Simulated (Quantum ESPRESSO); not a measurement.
**TePb (Fm-3m): zone-centre phonons**

Aim: the zone-centre modes of TePb (Fm-3m).

Main program and level: Quantum ESPRESSO 7.5; DFT LDA, scalar-relativistic, plane waves, GBRV ultrasoft pseudopotentials.

Experimental background.

“Correlated local dipoles in PbTe” (2017, arxiv:1709.02863) reports for PbTe, rocksalt, by single-crystal x-ray diffraction (melt-grown single-crystal fragment, about 42 um across, 125 K): lattice constant a (cubic lattice constant a at 125 K) 6.4397 ± 0.0001 Å.

For PbTe, rock salt (bulk crystal, 5 K), “Lattice Properties of PbX (X = S, Se, Te): Experimental Studies and ab initio Calculations Including Spin-Orbit Effects” (2008, arxiv:0808.3152) quotes earlier work: infrared mode (TO at Gamma) 18 cm⁻¹ [soft, strongly anharmonic mode near a ferroelectric instability].

## Step 1: The starting structure

Symmetry: Fm-3m, No. 225, cubic system. Conventional cell: a = 6.462 Å, b = 6.462 Å, c = 6.462 Å, α = 90.00°, β = 90.00°, γ = 90.00°. Nearest to Te lie 6 Pb at 3.23 Å. Pb has 6 Te at 3.23 Å nearest. Farther neighbours and most contacts between anions are not listed.

## Step 2: A first look

Before anything dear is run, a loose run with smearing shows whether this is a metal and how far the cell is from rest.

File probe.in:

```
&control
   calculation = 'scf'
   prefix = 'x'
   outdir = './tmp'
   pseudo_dir = './pseudo'
   tprnfor = .true.
   tstress = .true.
   verbosity = 'high'
/
&system
   ibrav = 0
   nat = 2
   ntyp = 2
   ecutwfc = 40.0
   ecutrho = 240.0
   occupations = 'smearing'
   smearing = 'gaussian'
   degauss = 0.01
/
&electrons
   conv_thr = 1.0d-07
   mixing_beta = 0.7
   electron_maxstep = 100
/
ATOMIC_SPECIES
 Te    127.6000  Te.upf
 Pb    207.2000  Pb.upf
CELL_PARAMETERS angstrom
     0.000000000    3.231000000    3.231000000
     3.231000000    0.000000000    3.231000000
     3.231000000    3.231000000    0.000000000
ATOMIC_POSITIONS crystal
 Te     0.500000000   0.500000000   0.500000000
 Pb     0.000000000   0.000000000   0.000000000
K_POINTS automatic
 6 6 6 0 0 0
```

Started as:

```bash
OMP_NUM_THREADS=1 mpirun -n 4 pw.x -nk 4 -in probe.in > probe.out
```

Log:

```text
[banners, grids, parts of the stress and lines that vanish by symmetry left out]
Program PWSCF v.7.5
     Message from routine setup:
     using ibrav=0 with symmetry is DISCOURAGED, use correct ibrav instead
[...]
kinetic-energy cutoff     =      40.0000  Ry
     charge density cutoff     =     240.0000  Ry
     scf convergence threshold =      1.0E-07
[...]
Exchange-correlation= SLA  PZ   NOGX NOGC
                           (   1   1   0   0   0   0   0)
[...]
48 Sym. Ops., with inversion, found
[...]
(     0          1          0      )
                  (     0          0          1      )
[...]
( -0.0000000  1.0000000  0.0000000 )
                  ( -0.0000000  0.0000000  1.0000000 )
[...]
(     1          0         -1      )
                  (     0          0         -1      )
[...]
(  0.0000000 -1.0000000 -0.0000000 )
[...]
(    -1          1          0      )
                  (     0          1         -1      )
[...]
( -1.0000000  0.0000000 -0.0000000 )
                  ( -0.0000000  1.0000000 -0.0000000 )
[...]
number of k points=    16  Gaussian smearing, width (Ry)=  0.0100
[...]
End of self-consistent calculation
[...]
the Fermi energy is     7.4217 ev
!    total energy              =    -190.62287039 Ry
[...]
convergence has been achieved in   7 iterations
[...]
atom    1 type  1   force =     0.00000000    0.00000000   -0.00000000
     atom    2 type  2   force =    -0.00000000   -0.00000000    0.00000000
[...]
Total force =     0.000000     Total SCF correction =     0.000000
[...]
total   stress  (Ry/bohr**3)                   (kbar)     P=      -18.35
[...]
XML data file, charge density, pseudopotentials, collected wavefunctions

   JOB DONE.
```

Run time: 9.4 s. Hardware: 4 MPI ranks of Intel Xeon at 2.50GHz (Skylake/Cascade Lake), shared host.

This step gave:

```yaml
volume_per_atom: 33.73 Å³
pressure: -1.835 GPa
gap_on_the_k_mesh: 0.6234 eV
```

A gap of 0.62 eV opens on this mesh, so the crystal is taken as an insulator; the start stands at -1.8 GPa.

## Step 3: Relaxing the cell and atoms

The relaxation runs at a cutoff a fifth above that of the response, since stress converges more slowly with the basis than frequencies do. Forces and stress are brought to rest with tight thresholds.

File relax.in:

```
&control
   calculation = 'vc-relax'
   prefix = 'x'
   outdir = './tmp'
   pseudo_dir = './pseudo'
   tprnfor = .true.
   tstress = .true.
   forc_conv_thr = 2.0d-05
   etot_conv_thr = 1.0d-07
   nstep = 40
/
&system
   ibrav = 0
   nat = 2
   ntyp = 2
   ecutwfc = 48
   ecutrho = 288.0
   occupations = 'fixed'
   nbnd = 12
/
&electrons
   conv_thr = 1.0d-11
   mixing_beta = 0.7
   electron_maxstep = 100
/
&ions
/
&cell
   press_conv_thr = 0.2
/
ATOMIC_SPECIES
 Te    127.6000  Te.upf
 Pb    207.2000  Pb.upf
CELL_PARAMETERS angstrom
     0.000000000    3.231000000    3.231000000
     3.231000000    0.000000000    3.231000000
     3.231000000    3.231000000    0.000000000
ATOMIC_POSITIONS crystal
 Te     0.500000000   0.500000000   0.500000000
 Pb     0.000000000   0.000000000   0.000000000
K_POINTS automatic
 6 6 6 0 0 0
```

Started as:

```bash
OMP_NUM_THREADS=1 mpirun -n 4 pw.x -nk 4 -in relax.in > relax.out
```

Log:

```text
[banners, grids, parts of the stress and lines that vanish by symmetry left out]
[banner, memory and clock lines left out]
Program PWSCF v.7.5

[...]
kinetic-energy cutoff     =      48.0000  Ry
     charge density cutoff     =     288.0000  Ry
     scf convergence threshold =      1.0E-11
[...]
energy convergence thresh.=      1.0E-07
     force convergence thresh. =      2.0E-05
     press convergence thresh. =      2.0E-01
     Exchange-correlation= SLA  PZ   NOGX NOGC
                           (   1   1   0   0   0   0   0)
[...]
48 Sym. Ops., with inversion, found
[...]
number of k points=    16
[...]
c_bands:  3 eigenvalues not converged
     c_bands:  1 eigenvalues not converged
     c_bands:  2 eigenvalues not converged
[...]
End of self-consistent calculation
[...]
highest occupied, lowest unoccupied level (ev):     7.1101    7.7335
!    total energy              =    -190.62317659 Ry
[...]
convergence has been achieved in  18 iterations
[...]
atom    1 type  1   force =     0.00000000    0.00000000   -0.00000000
     atom    2 type  2   force =    -0.00000000    0.00000000    0.00000000
     Total force =     0.000000     Total SCF correction =     0.000000
[...]
total   stress  (Ry/bohr**3)                   (kbar)     P=      -18.67
[...]
number of bfgs steps    =   0
[...]
CELL_PARAMETERS (angstrom)
[...]
ATOMIC_POSITIONS (crystal)
Te               0.5000000000        0.5000000000        0.5000000000
Pb               0.0000000000       -0.0000000000        0.0000000000
[...]
New effective cutoffs (rho, wfc):  288.55   48.28
[...]
End of self-consistent calculation
[...]
highest occupied, lowest unoccupied level (ev):     7.2538    7.8567
!    total energy              =    -190.62366081 Ry
[...]
convergence has been achieved in  12 iterations
[...]
atom    1 type  1   force =     0.00000000   -0.00000000   -0.00000000
     atom    2 type  2   force =     0.00000000    0.00000000   -0.00000000
     Total force =     0.000000     Total SCF correction =     0.000000
[...]
total   stress  (Ry/bohr**3)                   (kbar)     P=      -14.67
[...]
number of bfgs steps    =   1
[...]
CELL_PARAMETERS (angstrom)
[...]
ATOMIC_POSITIONS (crystal)
Te               0.5000000000        0.5000000000        0.5000000000
Pb              -0.0000000000       -0.0000000000        0.0000000000
[...]
New effective cutoffs (rho, wfc):  291.32   48.74
[...]
End of self-consistent calculation
[...]
highest occupied, lowest unoccupied level (ev):     7.4735    8.0443
!    total energy              =    -190.62416241 Ry
[...]
convergence has been achieved in  13 iterations
[...]
atom    1 type  1   force =    -0.00000000    0.00000000    0.00000000
     atom    2 type  2   force =    -0.00000000   -0.00000000    0.00000000
     Total force =     0.000000     Total SCF correction =     0.000000
[...]
total   stress  (Ry/bohr**3)                   (kbar)     P=       -8.29
[...]
number of bfgs steps    =   2
[...]
CELL_PARAMETERS (angstrom)
[...]
ATOMIC_POSITIONS (crystal)
[...]
New effective cutoffs (rho, wfc):  294.91   49.34
[...]
End of self-consistent calculation
[...]
highest occupied, lowest unoccupied level (ev):     7.7603    8.2879
!    total energy              =    -190.62437086 Ry
[...]
convergence has been achieved in  16 iterations
[...]
atom    1 type  1   force =    -0.00000000    0.00000000    0.00000000
     atom    2 type  2   force =     0.00000000   -0.00000000   -0.00000000
     Total force =     0.000000     Total SCF correction =     0.000000
[...]
total   stress  (Ry/bohr**3)                   (kbar)     P=        0.52
[...]
number of bfgs steps    =   3
[...]
CELL_PARAMETERS (angstrom)
[...]
ATOMIC_POSITIONS (crystal)
[...]
New effective cutoffs (rho, wfc):  294.70   49.31
[...]
End of self-consistent calculation
[...]
highest occupied, lowest unoccupied level (ev):     7.7433    8.2735
!    total energy              =    -190.62437166 Ry
[...]
convergence has been achieved in  20 iterations
[...]
atom    1 type  1   force =    -0.00000000    0.00000000    0.00000000
     atom    2 type  2   force =    -0.00000000    0.00000000    0.00000000
     Total force =     0.000000     Total SCF correction =     0.000000
[...]
total   stress  (Ry/bohr**3)                   (kbar)     P=       -0.02
[...]
number of bfgs steps    =   4
[...]
small trust_radius: resetting bfgs history
[...]
CELL_PARAMETERS (angstrom)
[...]
ATOMIC_POSITIONS (crystal)
[...]
New effective cutoffs (rho, wfc):  294.70   49.31
[...]
End of self-consistent calculation
[...]
highest occupied, lowest unoccupied level (ev):     7.7435    8.2736
!    total energy              =    -190.62437166 Ry
[...]
convergence has been achieved in   3 iterations
[...]
atom    1 type  1   force =     0.00000000    0.00000000    0.00000000
     atom    2 type  2   force =     0.00000000    0.00000000    0.00000000
     Total force =     0.000000     Total SCF correction =     0.000000
[...]
total   stress  (Ry/bohr**3)                   (kbar)     P=       -0.01
[...]
bfgs converged in   6 scf cycles and   5 bfgs steps
[...]
End of BFGS Geometry Optimization
     Final enthalpy           =    -190.6243716575 Ry
     File ./tmp/x.bfgs deleted, as requested
[...]
CELL_PARAMETERS (angstrom)
[...]
ATOMIC_POSITIONS (crystal)
Te               0.5000000000        0.5000000000        0.5000000000
Pb              -0.0000000000       -0.0000000000        0.0000000000
[...]
Final scf calculation at the relaxed structure.
[...]
kinetic-energy cutoff     =      48.0000  Ry
     charge density cutoff     =     288.0000  Ry
     scf convergence threshold =      1.0E-13
[...]
press convergence thresh. =      2.0E-01
     Exchange-correlation= SLA  PZ   NOGX NOGC
                           (   1   1   0   0   0   0   0)
[...]
48 Sym. Ops., with inversion, found
[...]
number of k points=    16
[...]
c_bands:  2 eigenvalues not converged
     c_bands:  1 eigenvalues not converged
     c_bands:  2 eigenvalues not converged
[...]
End of self-consistent calculation
[...]
highest occupied, lowest unoccupied level (ev):     7.7435    8.2736
!    total energy              =    -190.62432927 Ry
[...]
convergence has been achieved in  22 iterations
[...]
atom    1 type  1   force =    -0.00000000    0.00000000    0.00000000
     atom    2 type  2   force =     0.00000000    0.00000000   -0.00000000
     Total force =     0.000000     Total SCF correction =     0.000000
[...]
total   stress  (Ry/bohr**3)                   (kbar)     P=       -0.09
[...]
XML data file, charge density, pseudopotentials, collected wavefunctions
```

Wall time 2 min (4 MPI ranks); 6.8 min of CPU time.

The steps of the relaxation:

```tsv
step	energy less that of the first step (eV)	largest force (eV/Å)	pressure (GPa)	volume (Å³)
1	0.0000	0.0000	-1.87	67.46
2	-0.0066	0.0000	-1.47	66.82
3	-0.0134	0.0000	-0.83	65.87
4	-0.0162	0.0000	0.05	64.67
5	-0.0163	0.0000	0.00	64.74
6	-0.0163	0.0000	0.00	64.74
7	-0.0157	0.0000	-0.01	64.74
```

```tsv
conventional cell, symmetrised	before	after	change
a (Å)	6.462	6.374	-1.4 %
b (Å)	6.462	6.374	-1.4 %
c (Å)	6.462	6.374	-1.4 %
volume (Å³/atom)	33.73	32.37	-4.0 %
```

The relaxed structure:

```
Te Pb
1.0
     0.00000    3.18694    3.18694
     3.18694    0.00000    3.18694
     3.18694    3.18694    0.00000
Te Pb
1 1
Direct
  0.50000 0.50000 0.50000
  0.00000 0.00000 0.00000
```

The last row of the table of steps is pw.x's closing run on a basis chosen anew for the final cell, so its energy can jump.

Numbers from this step:

| Item | Value |
| --- | --- |
| volume per atom | 32.37 Å³ |
| pressure | -0.009 GPa |
| gap on the k-mesh | 0.5301 eV |

The volume changes by -4.0 % from the cell with which this run began.

## Step 4: Self-consistent run for the response

Perturbation theory inherits every error of the wavefunctions, so the threshold is set near the limit of the arithmetic. With a gap, occupations are fixed, which also allows the response to an electric field.

File scf.in:

```
&control
   calculation = 'scf'
   prefix = 'x'
   outdir = './tmp'
   pseudo_dir = './pseudo'
   tprnfor = .true.
   tstress = .true.
/
&system
   ibrav = 0
   nat = 2
   ntyp = 2
   ecutwfc = 40.0
   ecutrho = 240.0
   occupations = 'fixed'
   nbnd = 12
/
&electrons
   conv_thr = 1.0d-12
   mixing_beta = 0.7
   electron_maxstep = 100
/
ATOMIC_SPECIES
 Te    127.6000  Te.upf
 Pb    207.2000  Pb.upf
CELL_PARAMETERS angstrom
     0.000000000    3.186938883    3.186938883
     3.186938883    0.000000000    3.186938883
     3.186938883    3.186938883    0.000000000
ATOMIC_POSITIONS crystal
 Te     0.500000000   0.500000000   0.500000000
 Pb     0.000000000   0.000000000   0.000000000
K_POINTS automatic
 6 6 6 0 0 0
```

Started as:

```bash
OMP_NUM_THREADS=1 mpirun -n 4 pw.x -nk 4 -in scf.in > scf.out
```

Log:

```text
[banners, grids, parts of the stress and lines that vanish by symmetry left out]
[banner, memory and clock lines left out]
Program PWSCF v.7.5

[...]
kinetic-energy cutoff     =      40.0000  Ry
     charge density cutoff     =     240.0000  Ry
     scf convergence threshold =      1.0E-12
[...]
Exchange-correlation= SLA  PZ   NOGX NOGC
                           (   1   1   0   0   0   0   0)
[...]
48 Sym. Ops., with inversion, found
[...]
number of k points=    16
[...]
c_bands:  1 eigenvalues not converged
     c_bands:  3 eigenvalues not converged
     c_bands:  2 eigenvalues not converged
[...]
End of self-consistent calculation
[...]
highest occupied, lowest unoccupied level (ev):     7.7435    8.2736
!    total energy              =    -190.62402482 Ry
[...]
convergence has been achieved in  16 iterations
[...]
atom    1 type  1   force =    -0.00000000    0.00000000   -0.00000000
     atom    2 type  2   force =    -0.00000000    0.00000000   -0.00000000
     Total force =     0.000000     Total SCF correction =     0.000000
[...]
total   stress  (Ry/bohr**3)                   (kbar)     P=        0.20
[...]
XML data file, charge density, pseudopotentials, collected wavefunctions
```

Wall time 25 s (4 MPI ranks).

This step gave:

```yaml
pressure: 0.02 GPa
```

The cell stands at 0.02 GPa, close enough for phonons.

(Continued in part 2 of 2.)

[Host names and launcher messages were left out of these logs when they were recorded.]

[Logs are printed without paths, hosts, clocks, repeated set-up lines and the standing remarks that a program may print on its own settings, such as how far it seeks lower states.]

[Hosts, paths, dates, database ids (printed as entryN), source tags and the programs' standing remarks are cut or masked in the printed files.]
